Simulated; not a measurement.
# LuF3

The computed numbers are results of PBE, scalar-relativistic (no spin polarisation) in a plane-wave PAW code at 420 eV, Γ-centred 10×10×8 mesh, 0.05 eV Gaussian smearing; PAW files: the program's generated set soft_2.

```xyz
4
Lattice="3.9259 0.0000 0.0000 -1.9630 3.4000 0.0000 0.0000 0.0000 4.3092" Properties=species:S:1:pos:R:3 pbc="T T T"
F     0.0000    2.2666    2.6059
F     1.9630    1.1333    1.7033
F     0.0000    0.0000    0.0000
Lu    0.0000    0.0000    2.1546
```

The chain of runs began from a structure of the Materials Project database, expanded in volume; all values here are this work's own. Such entries can be computed or ordered models and not known phases.

Cell and atoms are those of this level's equilibrium.

Elastic constants come from the stress of slightly strained cells with relaxed atoms, in GPa, Voigt order xx, yy, zz, yz, xz, xy in the Cartesian frame of the vectors above.

```
153.4  52.4  19.6  15.7   0.0   0.0
 52.4 153.4  19.6 -15.7   0.0   0.0
 19.6  19.6 288.1   0.0   0.0   0.0
 15.7 -15.7   0.0  23.8   0.0   0.0
  0.0   0.0   0.0   0.0  23.8  15.7
  0.0   0.0   0.0   0.0  15.7  50.5
```

Question: Work out the Voigt, Reuss and Hill moduli.

Answer: Voigt: K = (C11 + C22 + C33 + 2(C12 + C13 + C23))/9 = 86 GPa, G = (C11 + C22 + C33 − C12 − C13 − C23 + 3(C44 + C55 + C66))/15 = 53 GPa. Reuss, from the compliances S = C⁻¹: K = 83 GPa, G = 30 GPa. Hill means: K = 85 GPa, G = 42 GPa.

Question: And Young's modulus, Poisson's ratio, Pugh's ratio and the anisotropy?

Answer: E = 9KG/(3K + G) = 108 GPa, ν = (3K − 2G)/(6K + 2G) = 0.29, K/G = 2.03 (over the 1.75 that Pugh's rule, made for metals, takes as the line between brittle and ductile), universal anisotropy index 5G_V/G_R + K_V/K_R − 6 = 3.8. The eigenvalues of C are 16.5, 17.9, 58, 107, 197, 297 GPa, all positive.

Question: What sound velocities and Debye temperature follow for a polycrystal?

Answer: With a density of 6.697 g/cm³ (mean mass 58.0 u, 14.38 Å³/atom), K = 84.8 and G = 41.8 GPa from the unrounded constants, v_l = √((K + 4G/3)/ρ) = 4580 m/s and v_t = √(G/ρ) = 2500 m/s. The mean [(1/v_l³ + 2/v_t³)/3]^(−1/3) is 2790 m/s, and θ_D = (ħ/k_B)(6π²/V)^(1/3) v_m ≈ 340 K, with V the volume an atom. This is the low-temperature, elastic estimate.

The equation of state, an independent route, gives B0 = 83 GPa; its match is the Reuss value, 83 GPa, which holds for uniform pressure.

It ran for 2.6 min on 2 threads of Intel(R) Xeon(R) Platinum 8488C (Sapphire Rapids), with other jobs on the host, peak memory 0.66 GiB.

No spin–orbit coupling, a notable omission for heavy elements.
